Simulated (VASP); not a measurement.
# Cr3Fe (I4/mmm) in VASP: runs at scaled volumes

Single points of Cr3Fe at other volumes, in PBE.

Everything below comes from runs of VASP 6.6.1. Logs are shortened: lines on timing, memory, paths and dates and some standing lists are left out, and cuts for length are marked.

## Step 1: The undisturbed crystal

The structure is tetragonal, space group I4/mmm (No. 139). The conventional cell has a = 3.386 Å, b = 3.386 Å, c = 8.072 Å, α = 90.00°, β = 90.00°, γ = 90.00°. Fe (site symmetry 4/mmm) has 12 Cr at 2.39 to 2.63 Å as nearest neighbours. Cr (site symmetry -4m2) is surrounded by 8 Cr at 2.39 to 2.63 Å and 4 Fe at 2.63 Å. Cr (site symmetry 4/mmm) has 4 Fe at 2.39 Å and 8 Cr at 2.63 Å as nearest neighbours.

The cell comes from a database or a generator and needn't be the stable form of this composition.

## Step 2: Equation of state, PBE, collinear spin, ferromagnetic start, 10.88 Å³/atom (volume scaled by 0.94)

The input, INCAR:

```
  PREC = Accurate
  ENCUT = 520
  EDIFF = 1E-7
  ISMEAR = -1
  SIGMA = 0.05
  LREAL = F
  LASPH = T
  NELM = 150
  ALGO = Normal
  ISIF = 2
  LWAVE = F
  LCHARG = F
  ISPIN = 2
  MAGMOM = 3 3 3 3
  LORBIT = 11
  LMAXMIX = 4
  GGA = PE
  NBANDS = 34
```

The input, KPOINTS:

```
Automatic mesh
0
Gamma
  11 11 11
```

The input, POSCAR:

```
Cr3Fe
1.0
   -1.6585050613      1.6585050613      3.9536658218
    1.6585050613     -1.6585050613      3.9536658218
    1.6585050613      1.6585050613     -3.9536658218
Fe Cr
1 3
Direct
    0.0000000000      0.0000000000      0.0000000000
    0.2500000000      0.7500000000      0.5000000000
    0.7500000000      0.2500000000      0.5000000000
    0.5000000000      0.5000000000      0.0000000000
```

Potentials or basis: VASP PAW PBE potentials, release 64 (Fe, Cr_pv).

Started as:

```console
$ cat potpaw_PBE.64/Fe/POTCAR potpaw_PBE.64/Cr_pv/POTCAR > POTCAR
$ mpirun -np 1 vasp_std > vasp.out
```

OUTCAR:

```text
PREC = Accurate
   ENCUT = 520
   EDIFF = 1E-7
   ISMEAR = -1
   LREAL = F
   LASPH = T
   NELM = 150
   ISIF = 2
   ISPIN = 2
   LORBIT = 11
   GGA = PE

 Found    126 irreducible k-points:

 Following reciprocal coordinates:
            Coordinates               Weight
  0.000000  0.000000  0.000000      1.000000
  0.090909 -0.000000  0.000000      8.000000
  0.181818  0.000000 -0.000000      8.000000
  0.272727  0.000000  0.000000      8.000000
  0.363636  0.000000 -0.000000      8.000000
  0.454545  0.000000 -0.000000      8.000000
   k-points           NKPTS =    126   k-points in BZ     NKDIM =    126   number of bands    NBANDS=     34
   number of dos      NEDOS =    301   number of ions     NIONS =      4
   total plane-waves  NPLWV =  46656
   dimension x,y,z NGX =    36 NGY =   36 NGZ =   36
   dimension x,y,z NGXF=    72 NGYF=   72 NGZF=   72
   ions per type =               1   3
   NGX,Y,Z   is equivalent  to a cutoff of  13.02, 13.02, 13.02 a.u.
   NGXF,Y,Z  is equivalent  to a cutoff of  26.04, 26.04, 26.04 a.u.
 SYSTEM =  unknown system
   PREC   = accura    normal or accurate (medium, high low for compatibility)
   ISTART =      0    job   : 0-new  1-cont  2-samecut
   ICHARG =      2    charge: 1-file 2-atom 10-const
   ISPIN  =      2    spin polarized calculation?
   LNONCOLLINEAR =      F non collinear calculations
   LSORBIT =      F    spin-orbit coupling
   LASPH  =      T    aspherical Exc in radial PAW
   ENCUT  =  520.0 eV  38.22 Ry    6.18 a.u.   8.55  8.55  8.55*2*pi/ulx,y,z
   NELM   =    150;   NELMIN=  2; NELMDL= -5     # of ELM steps
   EDIFF  = 0.1E-06   stopping-criterion for ELM
   LREAL  =      F    real-space projection
   EDIFFG = 0.1E-05   stopping-criterion for IOM
   NSW    =      0    number of steps for IOM
   IBRION =     -1    ionic relax: 0-MD 1-quasi-New 2-CG
   NFREE  =      0    steps in history (QN), initial steepest desc. (CG)
   ISIF   =      2    stress and relaxation
   ISYM   =      2    0-nonsym 1-usesym 2-fastsym
   POTIM  = 0.5000    time-step for ionic-motion
   TEBEG  =    0.0;   TEEND  =   0.0 temperature during run
   PSTRESS=    0.0 pullay stress
   NELECT =      44.0000    total number of electrons
   NUPDOWN=      -1.0000    fix difference up-down
   EMIN   =  10.00;   EMAX   =-10.00  energy-range for DOS
   EFERMI =   0.00;   METHOD = LEGACY
   ISMEAR =    -1;   SIGMA  =   0.05  broadening in eV -4-tet -1-fermi 0-gaus
   EFERMI_NEDOS =   21; number of points for ismear=-14 and -15
   IALGO  =     38    algorithm
   IMIX   =      4    mixing-type and parameters
     AMIX     =   0.40;   BMIX     =  1.00
     AMIX_MAG =   1.60;   BMIX_MAG =  1.00
  volume/ion in A,a.u.               =      10.88        73.39
  Fermi-wavevector in a.u.,A,eV,Ry     =   1.643342  3.105465 36.743511  2.700572
  Thomas-Fermi vector in A             =   2.733492
   LORBIT       =     11    0 simple, 1 ext, 2 COOP (PROOUT), +10 PAW based schemes
   GGA     = PE    functional components
   LHFCALC =     F    Hartree Fock is set to
   AEXX    =    0.0000 exact exchange contribution
   IVDW    =     0    specifies the selected vdW correction
   LEPSILON=     F    determine dielectric tensor
   LRPA    =     F    only Hartree local field effects (RPA)
 spin polarized calculation
  energy-cutoff  :      520.00
  volume of cell :       43.50
 maximum number of plane-waves:      1188
 NGX is ok and might be reduce to    36
   NGX = 17   NGY = 17   NGZ = 17

 number of electron      44.0000000 magnetization      12.0000000

 number of electron      44.0000001 magnetization       0.0011680

 Free energy of the ion-electron system (eV)
  ---------------------------------------------------
  ext. energy  EPLUGINS =         0.00000000
  ---------------------------------------------------
  free energy    TOTEN  =       -35.62824438 eV

  energy without entropy =      -35.57227775  energy(sigma->0) =      -35.60026107

 E-fermi :  10.4160     XC(G=0): -13.8638

 val. band max:       10.4154082545   @ k =   0.2727   0.2727   0.0909
 cond. band min:      10.4181516648   @ k =   0.3636   0.2727   0.1818
 fundamental gap:      0.0027434103
 Fermi energy:        10.4160397416

 spin component 1

 k-point     1 :       0.0000    0.0000    0.0000
  band No.  band energies     occupation
      1     -32.9442      1.00000
      2     -32.9394      1.00000
      3     -32.9394      1.00000
      4     -32.7221      1.00000
      5     -32.7221      1.00000
      6     -32.4038      1.00000
[... 26 lines left out ...]
     33      17.7626      0.00000
     34      17.7629      0.00000

 k-point     2 :       0.0909   -0.0000    0.0000
  band No.  band energies     occupation
      1     -32.9617      1.00000
      2     -32.9247      1.00000
      3     -32.8997      1.00000
      4     -32.7285      1.00000
      5     -32.7213      1.00000
      6     -32.4021      1.00000
[... 26 lines left out ...]
     33      17.7624      0.00000
     34      17.7628      0.00000

 k-point     3 :       0.1818    0.0000   -0.0000
  band No.  band energies     occupation
      1     -32.9542      1.00000
      2     -32.8831      1.00000
      3     -32.8495      1.00000
      4     -32.7366      1.00000
      5     -32.7172      1.00000
      6     -32.4010      1.00000
[... 26 lines left out ...]
     33      17.5375      0.00000
     34      17.7648      0.00000

 k-point     4 :       0.2727    0.0000    0.0000
  band No.  band energies     occupation
      1     -32.9201      1.00000
      2     -32.8274      1.00000
      3     -32.8253      1.00000
      4     -32.7070      1.00000
      5     -32.7025      1.00000
      6     -32.4139      1.00000
[... 26 lines left out ...]
     33      17.5254      0.00000
     34      17.7694      0.00000

 k-point     5 :       0.3636    0.0000   -0.0000
  band No.  band energies     occupation
      1     -32.8755      1.00000
      2     -32.8247      1.00000
      3     -32.7808      1.00000
      4     -32.6535      1.00000
      5     -32.6368      1.00000
      6     -32.4607      1.00000
[... 26 lines left out ...]
     33      17.1524      0.00000
     34      17.5343      0.00000

 k-point     6 :       0.4545    0.0000   -0.0000
  band No.  band energies     occupation
      1     -32.8667      1.00000
      2     -32.7855      1.00000
      3     -32.7660      1.00000
      4     -32.5680      1.00000
      5     -32.5635      1.00000
      6     -32.5169      1.00000
[... 26 lines left out ...]
     33      16.6873      0.00000
     34      17.5324      0.00000

 [... further k-points ...]

 spin component 2

 k-point     1 :       0.0000    0.0000    0.0000
  band No.  band energies     occupation
      1     -32.9441      1.00000
      2     -32.9393      1.00000
      3     -32.9393      1.00000
      4     -32.7219      1.00000
      5     -32.7219      1.00000
      6     -32.4037      1.00000
[... 26 lines left out ...]
     33      17.7628      0.00000
     34      17.7630      0.00000

 k-point     2 :       0.0909   -0.0000    0.0000
  band No.  band energies     occupation
      1     -32.9616      1.00000
      2     -32.9246      1.00000
      3     -32.8996      1.00000
      4     -32.7283      1.00000
      5     -32.7210      1.00000
      6     -32.4020      1.00000
[... 26 lines left out ...]
     33      17.7625      0.00000
     34      17.7629      0.00000

 k-point     3 :       0.1818    0.0000   -0.0000
  band No.  band energies     occupation
      1     -32.9541      1.00000
      2     -32.8830      1.00000
      3     -32.8494      1.00000
      4     -32.7364      1.00000
      5     -32.7169      1.00000
      6     -32.4010      1.00000
[... 26 lines left out ...]
     33      17.5658      0.00000
     34      17.7648      0.00000

 k-point     4 :       0.2727    0.0000    0.0000
  band No.  band energies     occupation
      1     -32.9199      1.00000
      2     -32.8272      1.00000
      3     -32.8251      1.00000
      4     -32.7068      1.00000
      5     -32.7023      1.00000
      6     -32.4138      1.00000
[... 26 lines left out ...]
     33      17.5394      0.00000
     34      17.7853      0.00000

 k-point     5 :       0.3636    0.0000   -0.0000
  band No.  band energies     occupation
      1     -32.8753      1.00000
      2     -32.8245      1.00000
      3     -32.7806      1.00000
      4     -32.6534      1.00000
      5     -32.6367      1.00000
      6     -32.4606      1.00000
[... 26 lines left out ...]
     33      17.1526      0.00000
     34      17.5359      0.00000

 k-point     6 :       0.4545    0.0000   -0.0000
  band No.  band energies     occupation
      1     -32.8665      1.00000
      2     -32.7853      1.00000
      3     -32.7657      1.00000
      4     -32.5679      1.00000
      5     -32.5633      1.00000
      6     -32.5168      1.00000
[... 26 lines left out ...]
     33      16.6875      0.00000
     34      17.5420      0.00000

 [... further k-points ...]

------------------------ aborting loop because EDIFF is reached ----------------------------------------

  FORCE on cell =-STRESS in cart. coord.  units (eV):
  Direction    XX          YY          ZZ          XY          YZ          ZX
  --------------------------------------------------------------------------------------
  -------------------------------------------------------------------------------------
  Total        4.5562294      4.5562294      2.1053060      0.0000000      0.0000000      0.0000000
  in kB      167.8118442    167.8118442     77.5411550      0.0000000      0.0000000      0.0000000
  external PRESSURE =     137.7216145 kB  Pullay stress =       0.0000000 kB

 VOLUME and BASIS-vectors are now :
 -----------------------------------------------------------------------------
  energy-cutoff  :      520.00
  volume of cell :       43.50
      direct lattice vectors                 reciprocal lattice vectors
    -1.658505061  1.658505061  3.953665822     0.000000000  0.301476318  0.126464912
     1.658505061 -1.658505061  3.953665822     0.301476318  0.000000000  0.126464912
     1.658505061  1.658505061 -3.953665822     0.301476318  0.301476318  0.000000000

 POSITION                                       TOTAL-FORCE (eV/Angst)
 -----------------------------------------------------------------------------------
      0.00000      0.00000      0.00000         0.000000     -0.000000      0.000000
      1.65851     -0.00000      1.97683        -0.000000     -0.000000     -0.000000
     -0.00000      1.65851      1.97683         0.000000      0.000000     -0.000000
      0.00000      0.00000      3.95367         0.000000     -0.000000      0.000000
 -----------------------------------------------------------------------------------
    total drift:                               -0.000000      0.000000      0.000000

  FREE ENERGIE OF THE ION-ELECTRON SYSTEM (eV)
  ---------------------------------------------------
  free  energy   TOTEN  =       -35.6282443792 eV

  energy  without entropy=      -35.5722777518  energy(sigma->0) =      -35.60026107

 total charge

# of ion       s       p       d       tot
------------------------------------------
    1        0.565   0.653   6.385   7.603
    2        0.456   6.413   4.296  11.165
    3        0.456   6.413   4.296  11.165
    4        0.453   6.425   4.229  11.107
--------------------------------------------------
tot          1.929  19.904  19.206  41.039

 magnetization (x)

# of ion       s       p       d       tot
------------------------------------------
    1        0.000   0.000   0.001   0.001
    2       -0.000  -0.000   0.000   0.000
    3       -0.000  -0.000   0.000   0.000
    4       -0.000   0.000   0.000   0.000
--------------------------------------------------
tot         -0.000   0.000   0.001   0.001
```

It took 14 min on 1 thread of AMD EPYC 9R45 (Zen 5), shared host; peak memory 0.41 GiB.

What came out:

| Item | Value |
| --- | --- |
| Free energy | -35.6282 eV |
| Pressure | 13.8 GPa |
| Band gap on the k mesh | none (metal or under the smearing width) |
| Net moment | 0.00 μB per cell |
| Valence electrons inside the program's atomic spheres | Fe 7.60; Cr 11.16, 11.11 |

Caveat: the starting moments collapsed, and a magnetic state may lie lower.

## Step 3: Equation of state, PBE, collinear spin, ferromagnetic start, 11.11 Å³/atom (volume scaled by 0.96)

The input, INCAR:

```
SYSTEM = Cr3Fe
ALGO = Normal ; EDIFF = 1E-7
ENCUT = 520 ; GGA = PE
ISIF = 2 ; ISMEAR = -1
ISPIN = 2 ; LASPH = .True.
LCHARG = .False. ; LMAXMIX = 4
LORBIT = 11 ; LREAL = .False.
LWAVE = .False. ; MAGMOM = 3 3 3 3
NBANDS = 34 ; NELM = 120
PREC = Accurate ; SIGMA = 0.05
```

The input, KPOINTS:

```
k-points
0
Gamma
  11 11 11
  0 0 0
```

The input, POSCAR:

```
Cr3Fe
1.0
   -1.6701850592      1.6701850592      3.9815094562
    1.6701850592     -1.6701850592      3.9815094562
    1.6701850592      1.6701850592     -3.9815094562
Fe Cr
1 3
Direct
    0.0000000000      0.0000000000      0.0000000000
    0.2500000000      0.7500000000      0.5000000000
    0.7500000000      0.2500000000      0.5000000000
    0.5000000000      0.5000000000      0.0000000000
```

Potentials or basis: VASP PAW PBE potentials, release 64 (Fe, Cr_pv).

Started as:

```console
$ cat potpaw_PBE.64/Fe/POTCAR potpaw_PBE.64/Cr_pv/POTCAR > POTCAR
$ mpirun -np 1 vasp_std > vasp.out
```

Wall time 24 min (1 thread of AMD EPYC 9R45 (Zen 5), shared host); peak memory 0.42 GiB.

Results (log left out):

```
Free energy                                           : -35.6898 eV
Pressure                                              : 7.5 GPa
Band gap on the k mesh                                : none (metal or under the smearing width)
Net moment                                            : 0.00 μB per cell
Valence electrons inside the program's atomic spheres : Fe 7.55; Cr 11.12, 11.06
```

Caveat: the starting moments collapsed, and a magnetic state may lie lower.

(Continued in part 2 of 2.)
